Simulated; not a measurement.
# Al2O3: a strain scan

Aim: for Al2O3, strain the cell along the Voigt pattern (0, 1, 0, 0, 0, 0).

Computed with an electronic-structure code (DFT LDA, scalar-relativistic, plane waves, PAW, unless a step's input says otherwise).

## Step 1: The system as given

The structure is hexagonal, space group P-6m2 (No. 187). Conventional cell: a = 2.838 Å, b = 2.838 Å, c = 9.340 Å, α = 90.00°, β = 90.00°, γ = 120.00°. Al (site symmetry 3m) has 6 O at 1.77 to 2.14 Å as nearest neighbours. Around O (site symmetry 3m) lie 3 Al at 1.77 Å. O (site symmetry -6m2) has 6 Al at 2.14 Å as nearest neighbours.

As a file:

```
Al O
1.0
     2.83811    0.00000    0.00000
    -1.41905    2.45787    0.00000
     0.00000    0.00000    9.33995
Al O
2 3
Cartesian
  0.0000 0.0000 1.3726
  0.0000 0.0000 7.9673
  0.0000 1.6386 2.0401
  1.4191 0.8193 0.0000
  0.0000 1.6386 7.2999
```

It goes back to an entry of the Materials Project, which need not be the stable form.

This cell was relaxed beforehand with the same method: volume 13.03 Å³/atom, gap on the mesh 5.18 eV.

## Step 2: The scan: a strain scan

The cell is strained by ε times the Voigt pattern (0, 1, 0, 0, 0, 0) (xx, yy, zz, yz, xz, xy; engineering shear), with fractional coordinates fixed (clamped ions). The stress on the pattern is the sum of the stress components weighted by it, tension positive.

## Step 3: At ε = -0.1000

Input file input.yaml:

```yaml
crystal:
  lattice:
    - [2.8381078609, 0.0, 0.0]
    - [-1.4190539305, 2.2120861556, 0.0]
    - [0.0, 0.0, 9.339949059]
  atoms:
    - { symbol: Al, position: [0.0, 0.0, 0.1469612859] }
    - { symbol: Al, position: [0.0, 0.0, 0.8530387141] }
    - { symbol: O, position: [0.3333333333, 0.6666666667, 0.2184227737] }
    - { symbol: O, position: [0.6666666667, 0.3333333333, 0.0] }
    - { symbol: O, position: [0.3333333333, 0.6666666667, 0.7815772263] }
basis:
  ecutwfc: 420
kpoints:
  mp_grid: { grid: [12, 12, 4] }
hamiltonian:
  xc: lda
scf:
  occupations: { method: gaussian, width: 0.05 }
output:
  forces: true
  stress: true
  eigenvalues: true
```

Started as:

```sh
$ dft run input.yaml --threads 1 --pin off --max-ram 2560MiB --backend cpu --events-out ev --progress --plain --runs-dir out
```

## Step 4: ε = 0.0750

input.yaml: that of step 3 with these lines changed.

```diff
@@ -3,3 +3,3 @@
     - [2.8381078609, 0.0, 0.0]
-    - [-1.4190539305, 2.2120861556, 0.0]
+    - [-1.4190539305, 2.6422140192, 0.0]
     - [0.0, 0.0, 9.339949059]
```

## Step 5: Point ε = -0.0500

input.yaml: that of step 4 with these lines changed.

```diff
@@ -3,3 +3,3 @@
     - [2.8381078609, 0.0, 0.0]
-    - [-1.4190539305, 2.6422140192, 0.0]
+    - [-1.4190539305, 2.3349798309, 0.0]
     - [0.0, 0.0, 9.339949059]
```

## Step 6: At ε = 0.0250

input.yaml: that of step 5 with these lines changed.

```diff
@@ -3,3 +3,3 @@
     - [2.8381078609, 0.0, 0.0]
-    - [-1.4190539305, 2.3349798309, 0.0]
+    - [-1.4190539305, 2.5193203439, 0.0]
     - [0.0, 0.0, 9.339949059]
```

## Step 7: ε = 0.1000

input.yaml: that of step 6 with these lines changed.

```diff
@@ -3,3 +3,3 @@
     - [2.8381078609, 0.0, 0.0]
-    - [-1.4190539305, 2.5193203439, 0.0]
+    - [-1.4190539305, 2.7036608568, 0.0]
     - [0.0, 0.0, 9.339949059]
```

## Step 8: At ε = -0.0750

input.yaml: that of step 7 with these lines changed.

```diff
@@ -3,3 +3,3 @@
     - [2.8381078609, 0.0, 0.0]
-    - [-1.4190539305, 2.7036608568, 0.0]
+    - [-1.4190539305, 2.2735329932, 0.0]
     - [0.0, 0.0, 9.339949059]
```

## Step 9: At ε = 0.0500

input.yaml: that of step 8 with these lines changed.

```diff
@@ -3,3 +3,3 @@
     - [2.8381078609, 0.0, 0.0]
-    - [-1.4190539305, 2.2735329932, 0.0]
+    - [-1.4190539305, 2.5807671815, 0.0]
     - [0.0, 0.0, 9.339949059]
```

## Step 10: ε = -0.0250

input.yaml: that of step 9 with these lines changed.

```diff
@@ -3,3 +3,3 @@
     - [2.8381078609, 0.0, 0.0]
-    - [-1.4190539305, 2.5807671815, 0.0]
+    - [-1.4190539305, 2.3964266685, 0.0]
     - [0.0, 0.0, 9.339949059]
```

## Step 11: ε = 0.0875

input.yaml: that of step 10 with these lines changed.

```diff
@@ -3,3 +3,3 @@
     - [2.8381078609, 0.0, 0.0]
-    - [-1.4190539305, 2.3964266685, 0.0]
+    - [-1.4190539305, 2.672937438, 0.0]
     - [0.0, 0.0, 9.339949059]
```

(Steps that only read results are left out.)

Before running it: what results should come out? Wanted: slope of the stress at ε = 0, over ±0.0250.

**Answer**, as computed:

| quantity | value |
| --- | --- |
| slope of the stress at ε = 0, over ±0.0250 | 381 GPa |

The slope of the stress at zero strain, 381 GPa, estimates C22 with clamped ions in this Cartesian frame; letting the atoms relax could not make it stiffer. No sampled point lies below the undisturbed cell. Compression costs more than tension: 192.9 against 125.3 meV/atom at the ends. The gap on the mesh stays between 3.86 and 6.48 eV. Layers here are held mostly by dispersion, which this level lacks, so their spacing and the stiffness across them are unreliable there.

Wall times with 5 atoms in the input, where recorded: LDA single point (9 runs), 12 to 13 s each; LDA cell relaxation, 54 s. They ran on one thread of Intel Xeon Platinum 8259CL (Skylake/Cascade Lake). The times give a sense of scale, and aren't a controlled comparison. The hosts were shared with other jobs. The program was a development build.
